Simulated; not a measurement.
LaRh3B2

Computed with an electronic-structure code (plane waves, PAW, 420 eV cutoff): PBE with spin–orbit coupling, two-component spinors, Γ-centred 6×6×10 mesh, 0.05 eV Gaussian smearing; PAW files: the program's generated set soft_2.

```yaml
crystal:
  lattice:
    - [5.49185, 0.00000, 0.00000]
    - [-2.74593, 4.75608, 0.00000]
    - [0.00000, 0.00000, 3.17234]
  atoms:
    - { symbol: La, position: [0.00000, 0.00000, 0.00000] }
    - { symbol: B, position: [0.33333, 0.66667, 0.00000] }
    - { symbol: B, position: [0.66667, 0.33333, 0.00000] }
    - { symbol: Rh, position: [0.50000, 0.00000, 0.50000] }
    - { symbol: Rh, position: [0.50000, 0.50000, 0.50000] }
    - { symbol: Rh, position: [0.00000, 0.50000, 0.50000] }
```

The chain of runs began from a cell as deposited in COD, expanded in volume.

The run above is the reference. The same cell was run again with other input settings; several of them aren't fit for production, so the rows show the settings' effect and aren't properties of the material.

| keys changed | outcome | ΔE (meV/atom) | P (GPa) | gap on the mesh (eV) | cell moment (μB) | largest force component (eV/Å) | SCF iterations | rough core-seconds | new warnings |
| --- | --- | --- | --- | --- | --- | --- | --- | --- | --- |
| none (reference) | converged | 0.0 | 0.0 | metal | 0.00 (no moment typed) | 0.000 | – | – | – |
| hamiltonian.xc: "pbe" → "lda" | converged | – | -11.0 | metal | 0.00 (no moment typed) | 0.000 | 11 | 50 | – |
| kpoints.mp_grid.grid: [6, 6, 10] → [4, 4, 7]; hamiltonian.xc: "pbe" → "lda" | converged | – | -11.0 | metal | 0.00 (no moment typed) | 0.000 | 12 | 20 | – |
| scf.lower_state_search: "standard"; accuracy: "medium"; scf.occupations.width: 0.05 → 0.005 | converged | 0.0 | 0.0 | metal | 0.00 (no moment typed) | 0.000 | 12 | 50 | – |
| scf.mixing.preconditioner: "local_kerker" | converged | 0.0 | 0.0 | metal | 0.00 (no moment typed) | 0.000 | 11 | 50 | – |

These changes also left energy (to 0.1 meV/atom), pressure, gap, moment and forces as in the reference: scf.lower_state_search: "off"; basis.ecutrho_ratio: 4 → 9.

ΔE is the energy with the smearing extrapolated to zero. It is left out where the change alters the Hamiltonian or the spin treatment. The varied runs start from atomic densities (corrected by the program's trained start where that serves), with the default search for lower states unless a row changes it.

Question: What happens with these changes: basis.ecutwfc: 420 → "300 eV"; scf.convergence.dr2_threshold: 1e-11?

Answer: outcome converged, ΔE (meV/atom) 110.5, P (GPa) 0.9, gap on the mesh (eV) metal, cell moment (μB) 0.00 (no moment typed), largest force component (eV/Å) 0.000, SCF iterations 13, rough core-seconds 40, new warnings cutoff below recommended.

Changing scf.mixing.preconditioner only steers the path to self-consistency, so the energy stays within 0.5 meV/atom.

1 further run (cut off, refused for memory, with changed atoms or starts, or in doubt) is left out.

Hardware for the timed runs behind this: 4 threads of Intel Xeon Platinum 8488C (Sapphire Rapids). The hosts were shared, and the program was a development build.
